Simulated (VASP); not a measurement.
# LaF3 under changes of volume

One of the cells (12.850 Å³/atom); the others are scaled copies at fixed shape and fractional positions:

```
CELL_PARAMETERS angstrom
0.00000 2.95105 2.95105
2.95105 0.00000 2.95105
2.95105 2.95105 0.00000
ATOMIC_POSITIONS crystal
La 0.00000 0.00000 0.00000
F 0.75000 0.75000 0.75000
F 0.25000 0.25000 0.25000
F 0.50000 0.50000 0.50000
```

Measurements of this composition are mostly on another form, of space group No. 165.

```yaml
Program: VASP 6.6.1
Functional: PBE
Potentials_or_basis: VASP PAW PBE potentials, release 64 (La, F)
Cutoff: 520 eV
k_mesh: 8 × 8 × 8
Occupations: fermi-dirac, width 0.05 eV
Spin: no spin polarisation
```

```csv
volume (Å³/atom),energy over the lowest point (meV/atom),pressure (GPa),gap on the mesh (eV)
11.842,19.72,8.7,5.37
12.094,?,?,?
12.346,1.10,2.5,5.12
12.850,0.00,-2.4,4.85
13.102,4.92,-4.5,4.71
13.354,12.94,-6.4,4.59
```

What does the run at 12.094 Å³/atom give?

Energy over the lowest point 7.97 meV/atom; pressure 5.4 GPa; gap on the mesh 5.25 eV.

Worked out: A Birch-Murnaghan fit of order 3 (a polynomial in V^(-2/3)) to the other rows has its minimum at 12.63 Å³/atom with B0 = V·E''(V) = 123 GPa and B' = 4.6. It gives 7.97 meV/atom at 12.094 Å³/atom, against the run's 7.97, and -dE/dV = 5.9 GPa, against 5.4. A straight line through the other rows of the gap, of slope -6.52 eV per unit of ln V, gives 5.24 eV, against the run's 5.25.

Energies are extrapolated to zero smearing.

Caveats: spin-orbit coupling is left out, which moves the levels of the heavy elements.

A mesh can miss the band edges.

Time and hardware: 5 timed runs behind this (PBE equation of state; inputs of 4 atoms) took 20 to 23 s of wall time each (median 20 s), on one MPI rank of AMD EPYC 9R45 (Zen 5). Launch command: `mpirun -np 1 vasp_std > vasp.out`. The hosts were shared with other jobs.
